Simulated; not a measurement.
(110) slab cut from the bulk of Al, 15 Å of vacuum:

```
CELL_PARAMETERS angstrom
2.85715 0.00000 0.00000
0.00000 4.04062 0.00000
0.00000 0.00000 25.00003
ATOMIC_POSITIONS crystal
Al 0.50000 0.50000 0.30000
Al 0.00000 0.00000 0.35714
Al 0.50000 0.50000 0.41429
Al 0.00000 0.00000 0.47143
Al 0.50000 0.50000 0.52857
Al 0.00000 0.00000 0.58571
Al 0.50000 0.50000 0.64286
Al 0.00000 0.00000 0.70000
```

Method: DFT PBE, scalar-relativistic, plane waves, PAW. Settings: cutoff 420 eV, Γ-centred mesh 12×9×1 on the computed 8-atom cell, Gaussian smearing of 0.10 eV; no spin polarisation. A dipole correction removes the field between periodic images along c.

This base run converges in 6 iterations with a largest force of 0.247 eV/Å and a work function of 4.13 eV on the top face.

One setting at a time is then changed, some of them on purpose to poor values; changes count from the base run, energies are extrapolated to zero smearing, γ keeps the base's bulk energy, atoms stay where they are, and risky runs are capped at 50 to 100 iterations.

Question: What happens with k mesh 1×9×1?

Answer: It converges in 10 iterations; ΔE (meV/atom) -2526.7, Δγ (J/m²) -14.026, largest force (eV/Å) 2.039, largest change of a force (eV/Å) 2.257.

Question: What happens with cutoff 200 eV?

Answer: It converges in 6 iterations; ΔE (meV/atom) +255.1, Δφ top (eV) -0.03, largest force (eV/Å) 0.223, largest change of a force (eV/Å) 0.062.

Question: What happens with cutoff 550 eV?

Answer: It converges in 6 iterations; ΔE (meV/atom) -0.4, Δφ top (eV) 0.00, largest force (eV/Å) 0.247, largest change of a force (eV/Å) 0.001.

Question: What happens with cutoff 360 eV?

Answer: It converges in 6 iterations; ΔE (meV/atom) +4.7, Δφ top (eV) 0.00, largest force (eV/Å) 0.246, largest change of a force (eV/Å) 0.002.

Question: What happens with occupations gaussian 1.5 eV?

Answer: It converges in 6 iterations; ΔE (meV/atom) +2.2, Δγ (J/m²) +0.012, Δφ top (eV) +0.13, largest force (eV/Å) 0.215, largest change of a force (eV/Å) 0.135.

The smearing is narrow for a metal on this mesh. In some of the runs (vacuum 5) charge leaks into the vacuum, so their work functions can be off.

Cost: 10 runs of about 3 core-minutes in all, on Intel Xeon Platinum 8259CL (Skylake/Cascade Lake) (shared hosts).